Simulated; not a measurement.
Wanted: the native input for a run.

```
Task                : single point
Functional          : r2SCAN50
Potentials or basis : built-in PAW
Cutoff              : 500 eV (not typed: the program's choice for these potentials)
k mesh              : 5 × 5 × 5
Occupations         : fermi-dirac, width 0.05 eV
Spin                : no spin polarisation
```

Crystal: BW.

```
W B
1.0
     1.58091   -4.24112    0.00000
     1.58091    4.24112    0.00000
     0.00000    0.00000    3.09513
W B
2 2
Direct
  0.14461 0.85539 0.25000
  0.85539 0.14461 0.75000
  0.43898 0.56102 0.25000
  0.56102 0.43898 0.75000
```

The cell comes from a database or a generator and needn't be the stable form of this composition.

One way to write it, as run:

input

```
crystal:
  lattice:
    - [1.58090606, -4.24111568, 0.0]
    - [1.58090606, 4.24111568, 0.0]
    - [0.0, 0.0, 3.0951265]
  atoms:
    - { symbol: W, position: [0.14461477, 0.85538523, 0.25] }
    - { symbol: W, position: [0.85538523, 0.14461477, 0.75] }
    - { symbol: B, position: [0.43897816, 0.56102184, 0.25] }
    - { symbol: B, position: [0.56102184, 0.43897816, 0.75] }
hamiltonian:
  xc: r2scan50
  pseudopotentials: { kind: paw }
kpoints:
  mp_grid: { grid: [5, 5, 5] }
scf:
  occupations: { method: fermi_dirac, width: 0.05 }
output:
  forces: true
  stress: true
  eigenvalues: true
```

Results of the run:

* Pressure: -12.1 GPa
* Largest force: 0.184 eV/Å
* Band gap on the k mesh: none (metal or under the smearing width)

Caveat: the k mesh is coarse (spacing up to 0.42 Å⁻¹), so the values aren't converged, least of all with exact exchange; the PAW data sets come from PBE, with cores solved anew for the run's functional, which leaves a small shift of forces and pressure; the thresholds are loose for stress.

Wall time 53 s on 1 × NVIDIA H100 80GB HBM3 with 2 threads of AMD EPYC 7R13 Processor (Zen 3), on a shared host, peak memory 2.3 GiB.
